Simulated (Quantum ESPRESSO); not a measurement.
# Si (P-1) in Quantum ESPRESSO: reference runs

How does Si come out in PBE? The cell is run as given.

Program: Quantum ESPRESSO 7.5. These are calculated values, not measurements. Logs are shortened: lines on timing, memory, paths and dates and some standing lists are left out, and cuts for length are marked.

## (1) The crystal as given

The typed cell holds 2 atoms: a = 2.694 Å, b = 2.615 Å, c = 5.155 Å, α = 76.73°, β = 74.34°, γ = 62.45°.

This isn't the form of Si at room conditions, which is diamond.

## (2) Single point, PBE

File pw.in:

```
&CONTROL
  calculation = 'scf'
  prefix = 'pwscf'
  outdir = './tmp'
  pseudo_dir = './pseudo'
  tprnfor = .true.
  tstress = .true.
  disk_io = 'low'
/
&SYSTEM
  ibrav = 0
  nat = 2
  ntyp = 1
  ecutwfc = 55
  ecutrho = 440
  nbnd = 9
  occupations = 'smearing'
  smearing = 'fd'
  degauss = 0.00367493
/
&ELECTRONS
  conv_thr = 4d-10
  electron_maxstep = 120
  mixing_beta = 0.5
/
ATOMIC_SPECIES
Si    28.0850 Si.pbe-n-rrkjus_psl.1.0.0.UPF
CELL_PARAMETERS angstrom
   0.0795878200   -1.9221836900   -1.8864134300
  -1.8794496200    0.0110954900   -1.8179210900
   2.3098392700    2.1470963300   -4.0773273300
ATOMIC_POSITIONS crystal
Si     0.6173248500    0.4662184200    0.4570055900
Si     0.8826751500    0.0337815800    0.0429944100
K_POINTS automatic
11 11 6 0 0 0
```

File pp_density.in:

```
&INPUTPP
  prefix = 'pwscf'
  outdir = './tmp'
  filplot = 'density.dat'
  plot_num = 0
/
&PLOT
  nfile = 1
  filepp(1) = 'density.dat'
  iflag = 3
  output_format = 6
  fileout = 'density.cube'
/
```

File pp_potential.in:

```
&INPUTPP
  prefix = 'pwscf'
  outdir = './tmp'
  filplot = 'potential.dat'
  plot_num = 11
/
&PLOT
  nfile = 1
  filepp(1) = 'potential.dat'
  iflag = 3
  output_format = 6
  fileout = 'potential.cube'
/
```

Potentials or basis: SSSP 1.3 efficiency PBE.

Launch:

```
$ OMP_NUM_THREADS=1 pw.x -in pw.in > pw.out
$ OMP_NUM_THREADS=1 pp.x -in pp_density.in > pp_density.out
$ OMP_NUM_THREADS=1 pp.x -in pp_potential.in > pp_potential.out
```

pw.out:

```text
This program is part of the open-source Quantum ESPRESSO suite
     for quantum simulation of materials; please cite
         "P. Giannozzi et al., J. Phys.:Condens. Matter 21 395502 (2009);
         "P. Giannozzi et al., J. Phys.:Condens. Matter 29 465901 (2017);
         "P. Giannozzi et al., J. Chem. Phys. 152 154105 (2020);
     in publications or presentations arising from this work. More details at

     Message from routine setup:
     using ibrav=0 with symmetry is DISCOURAGED, use correct ibrav instead

     G-vector sticks info
     --------------------
     sticks:   dense  smooth     PW     G-vecs:    dense   smooth      PW
     Sum         783     391    127                32363    11453    2199

     Using Slab Decomposition

     bravais-lattice index     =            0
     lattice parameter (alat)  =       5.0916  a.u.
     unit-cell volume          =     207.6405 (a.u.)^3
     number of atoms/cell      =            2
     number of atomic types    =            1
     number of electrons       =         8.00
     number of Kohn-Sham states=            9
     kinetic-energy cutoff     =      55.0000  Ry
     charge density cutoff     =     440.0000  Ry
     scf convergence threshold =      4.0E-10
     mixing beta               =       0.5000
     number of iterations used =            8  plain     mixing
     Exchange-correlation= PBE
                           (   1   4   3   4   0   0   0)

     celldm(1)=   5.091639  celldm(2)=   0.000000  celldm(3)=   0.000000
     celldm(4)=   0.000000  celldm(5)=   0.000000  celldm(6)=   0.000000

     crystal axes: (cart. coord. in units of alat)
               a(1) = (   0.029538  -0.713405  -0.700129 )
               a(2) = (  -0.697545   0.004118  -0.674709 )
               a(3) = (   0.857281   0.796880  -1.513271 )

     reciprocal axes: (cart. coord. in units 2 pi/alat)
               b(1) = (  0.337837 -1.038747 -0.355611 )
               b(2) = ( -1.040975  0.353143 -0.403758 )
               b(3) = (  0.307827  0.323133 -0.316273 )

     PseudoPot. # 1 for Si read from file:
     Si.pbe-n-rrkjus_psl.1.0.0.UPF
     Pseudo is Ultrasoft + core correction, Zval =  4.0
     Generated using "atomic" code by A. Dal Corso  v.5.1
     Using radial grid of 1141 points,  6 beta functions with:
                l(1) =   0
                l(2) =   0
                l(3) =   1
                l(4) =   1
                l(5) =   2
                l(6) =   2
     Q(r) pseudized with 0 coefficients

     atomic species   valence    mass     pseudopotential
     Si                4.00    28.08500     Si( 1.00)

      2 Sym. Ops., with inversion, found ( 1 have fractional translation)

   Cartesian axes

     site n.     atom                  positions (alat units)
         1        Si     tau(   1) = (   0.0848088  -0.0743042  -1.4383422  )
         2        Si     tau(   2) = (   0.0393670  -0.5953044  -0.7058415  )

     number of k points=   364  Fermi-Dirac smearing, width (Ry)=  0.0037

     Number of k-points >= 100: set verbosity='high' to print them.

     Dense  grid:    32363 G-vectors     FFT dimensions: (  36,  36,  72)

     Smooth grid:    11453 G-vectors     FFT dimensions: (  30,  24,  48)

     Initial potential from superposition of free atoms

     starting charge       7.9989, renormalised to       8.0000
     Starting wfcs are    8 randomized atomic wfcs +    1 random wfcs

     Self-consistent Calculation

     iteration #  1     ecut=    55.00 Ry     beta= 0.50
     Davidson diagonalization with overlap
     ethr =  1.00E-02,  avg # of iterations =  6.4

     Threshold (ethr) on eigenvalues was too large:
     Diagonalizing with lowered threshold

     Davidson diagonalization with overlap
     ethr =  4.28E-04,  avg # of iterations =  2.5

     total energy              =     -22.73403765 Ry
     estimated scf accuracy    <       0.03604685 Ry

     iteration #  2     ecut=    55.00 Ry     beta= 0.50
     Davidson diagonalization with overlap
     ethr =  4.51E-04,  avg # of iterations =  2.3

     total energy              =     -22.74221190 Ry
     estimated scf accuracy    <       0.01428068 Ry

     iteration #  3     ecut=    55.00 Ry     beta= 0.50
     Davidson diagonalization with overlap
     ethr =  1.79E-04,  avg # of iterations =  1.4

     total energy              =     -22.74456821 Ry
     estimated scf accuracy    <       0.00075045 Ry

     iteration #  4     ecut=    55.00 Ry     beta= 0.50
     Davidson diagonalization with overlap
     ethr =  9.38E-06,  avg # of iterations =  4.7

     total energy              =     -22.74463147 Ry
     estimated scf accuracy    <       0.00001752 Ry

     iteration #  5     ecut=    55.00 Ry     beta= 0.50
     Davidson diagonalization with overlap
     c_bands:  1 eigenvalues not converged
     ethr =  2.19E-07,  avg # of iterations =  3.1

     total energy              =     -22.74463918 Ry
     estimated scf accuracy    <       0.00000164 Ry

     iteration #  6     ecut=    55.00 Ry     beta= 0.50
     Davidson diagonalization with overlap
     ethr =  2.05E-08,  avg # of iterations =  1.9

     total energy              =     -22.74463950 Ry
     estimated scf accuracy    <       0.00000001 Ry

     iteration #  7     ecut=    55.00 Ry     beta= 0.50
     Davidson diagonalization with overlap
     ethr =  1.71E-10,  avg # of iterations =  3.9

     total energy              =     -22.74463952 Ry
     estimated scf accuracy    <       0.00000002 Ry

     iteration #  8     ecut=    55.00 Ry     beta= 0.50
     Davidson diagonalization with overlap
     ethr =  1.71E-10,  avg # of iterations =  1.9

     total energy              =     -22.74463952 Ry
     estimated scf accuracy    <          8.3E-10 Ry

     iteration #  9     ecut=    55.00 Ry     beta= 0.50
     Davidson diagonalization with overlap
     ethr =  1.04E-11,  avg # of iterations =  1.5

     End of self-consistent calculation

     Number of k-points >= 100: set verbosity='high' to print the bands.

     the Fermi energy is     9.6337 ev

!    total energy              =     -22.74463952 Ry
     estimated scf accuracy    <          3.4E-12 Ry
     smearing contrib. (-TS)   =      -0.00062382 Ry
     internal energy E=F+TS    =     -22.74401570 Ry

     The total energy is F=E-TS. E is the sum of the following terms:
     one-electron contribution =       8.03030754 Ry
     hartree contribution      =       0.57321320 Ry
     xc contribution           =     -12.35272543 Ry
     ewald contribution        =     -18.99481101 Ry

     convergence has been achieved in   9 iterations

     Forces acting on atoms (cartesian axes, Ry/au):

     atom    1 type  1   force =     0.02821559    0.03094853   -0.02977029
     atom    2 type  1   force =    -0.02821559   -0.03094853    0.02977029

     Total force =     0.072666     Total SCF correction =     0.000003

     Computing stress (Cartesian axis) and pressure

          total   stress  (Ry/bohr**3)                   (kbar)     P=       43.78
   0.00033421   0.00022896   0.00003307           49.16       33.68        4.86
   0.00022896   0.00034074  -0.00021926           33.68       50.12      -32.25
   0.00003307  -0.00021926   0.00021789            4.86      -32.25       32.05

=------------------------------------------------------------------------------=
   JOB DONE.
=------------------------------------------------------------------------------=
```

Run time: 83 s. Hardware: 1 thread of Intel Xeon Platinum 8259CL at 2.50GHz (Skylake/Cascade Lake), shared host; peak memory 0.22 GiB.

Results:

```
Free energy            : -309.4566 eV
Pressure               : 4.4 GPa
Largest force          : 1.321 eV/Å
Band gap on the k mesh : none (metal or under the smearing width)
```

Forces on the atoms (eV/Å):
```
Si   0.725  0.796 -0.765
Si  -0.725 -0.796  0.765
```

Levels at points of the mesh, in eV from the Fermi level:
```tsv
k point	band 1	band 2	band 3	band 4	band 5	band 6	band 7	band 8	band 9
(0.00, 0.00, 0.00)	-14.33	-8.67	-6.40	8.23	8.70	9.14	9.17	10.59	11.29
(0.00, 0.00, -0.50)	-13.82	-10.99	-1.46	0.76	8.80	9.06	9.87	11.45	11.80
```

Caveat: forces of over 1 eV/Å show positions far from the minimum, so gaps and moduli don't describe the material at rest.
